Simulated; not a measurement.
Computed with DFT PBE, scalar-relativistic, plane waves, PAW. Settings: cutoff 420 eV, Γ-centred meshes spaced at most about 0.3 Å⁻¹, and about 0.25 Å⁻¹ or finer for metals (2π included), Gaussian smearing. Spin is collinear in cells that carry moments; the others ran without spin or lost their moments.

Temperature and zero-point effects are left out.

Two relaxed structures of MoBr₂:

A. (parallel moments up to 0.4 μB)

```cif
data_structure
_symmetry_space_group_name_H-M 'P2_1/m'
_symmetry_Int_Tables_number 11
_cell_length_a 6.3218
_cell_length_b 3.3676
_cell_length_c 7.8498
_cell_angle_alpha 90.000
_cell_angle_beta 104.121
_cell_angle_gamma 90.000
_cell_volume 162.07
loop_
_atom_site_label
_atom_site_type_symbol
_atom_site_symmetry_multiplicity
_atom_site_Wyckoff_symbol
_atom_site_fract_x
_atom_site_fract_y
_atom_site_fract_z
_atom_site_occupancy
Mo1 Mo 2 e 0.19369 0.25000 0.51998 1
Br1 Br 2 e 0.62222 0.25000 0.69083 1
Br2 Br 2 e 0.13034 0.75000 0.74484 1
```

B. (no moments)

```cif
data_structure
_symmetry_space_group_name_H-M 'Cmce'
_symmetry_Int_Tables_number 64
_cell_length_a 16.4816
_cell_length_b 12.1107
_cell_length_c 12.1086
_cell_angle_alpha 90.000
_cell_angle_beta 90.000
_cell_angle_gamma 90.000
_cell_volume 2416.92
loop_
_atom_site_label
_atom_site_type_symbol
_atom_site_symmetry_multiplicity
_atom_site_Wyckoff_symbol
_atom_site_fract_x
_atom_site_fract_y
_atom_site_fract_z
_atom_site_occupancy
Mo1 Mo 8 f 0.50000 0.57085 0.86335 1
Mo2 Mo 8 f 0.50000 0.36336 0.92919 1
Mo3 Mo 8 d 0.61372 0.00000 0.50000 1
Br1 Br 8 f 0.50000 0.15841 0.84163 1
Br2 Br 8 d 0.76973 0.00000 0.50000 1
Br3 Br 16 g 0.38804 0.70646 0.93412 1
Br4 Br 16 g 0.11190 0.06588 0.20653 1
```

Task: Which is lower in energy, and by how much?

Result: B is lower, by 0.56 eV/atom. A has space group P2_1/m (No. 11), 27.0 Å³/atom and no gap on its mesh; B has space group Cmce (No. 64), 33.6 Å³/atom and a gap of 2.16 eV. Counting Br atoms around Mo (those within 1.25 times the shortest such distance or 1.15 times the sum of covalent radii), A has Mo 6 and B has Mo 5. Their magnetic states differ too. Origin: A, invented, then shaken at random and relaxed again; B, reached from a Materials Project cell.

No dispersion correction is applied, so the spacing and binding between layers, chains or molecules are poorly described (P2_1/m, Cmce), and this can change margins and order among such cells. Kohn–Sham gaps at this level usually fall short of measured ones. The magnetic state reached may not be the lowest. Cells relaxed within their symmetry can be saddle points. Some types were kept out of the candidates beforehand, so the set may lack a known form.
